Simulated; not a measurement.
A crystal relaxed with r2SCAN+rVV10 has space group P4/nmm:1 (No. 129) and a = 3.919 Å, c = 8.159 Å.

```json
{"atom": "Bi", "site": "2c", "x": "0.0000", "y": "0.5000", "z": "0.1525"}
{"atom": "Br", "site": "2c", "x": "0.0000", "y": "0.5000", "z": "0.6576"}
{"atom": "Xx", "site": "2a", "x": "0.0000", "y": "0.0000", "z": "0.0000"}
```

The r2SCAN gap is indirect, 2.55 eV (Z–R (0.80 of the way from Z) to Z), below the direct gap of 2.77 eV at Z. With HSE06 the valence top lies at Z–R (0.80 of the way from Z) and the conduction bottom at Z, 3.04 eV higher; the smallest vertical gap, at Z, is 3.30 eV. Meshes: r2SCAN 6×6×4, HSE06 4×4×2. r2SCAN's ε∞ is 6.6 along x and y, 4.9 along z.

**Question.** Which element is Xx?
A. Te
B. Se
C. O
D. S

**Answer.** C. Xx is O: a 6-atom cell of BiOBr started from a crystallographic database. Bi has 4 O at 2.32 Å and 4 Br at 3.18 Å; Br has 4 Bi at 3.18 Å; O has 4 Bi at 2.32 Å.

No spin polarisation and no zero-point or thermal motion.

Spin-orbit coupling is left out; in compounds of Pb, Bi, Tl or Hg it can lower a gap by up to about 1 eV, split its edges or invert the bands.

Where an edge lies off the special points, it is a point of the mesh or the k point where a search put PBE's edge or least direct gap, reused for the other functionals, whose own edges may lie a little apart.

The meshes of the hybrids are coarse, so their gaps aren't converged to the digits shown.

Timing: 8 timed runs behind this (inputs of 6 atoms) needed 3.1 s to 2 min of wall time each (median 23 s), on 2 threads of AMD EPYC 7R13 (Zen 3), plus one NVIDIA H100 GPU for 2 of the runs. Among them: PBE band structure, 5.8 s on 2 threads; r2SCAN+rVV10 relaxation, 74 s on 2 threads. Each time covers all that its run computed. The hosts were shared, and the program was a development build.
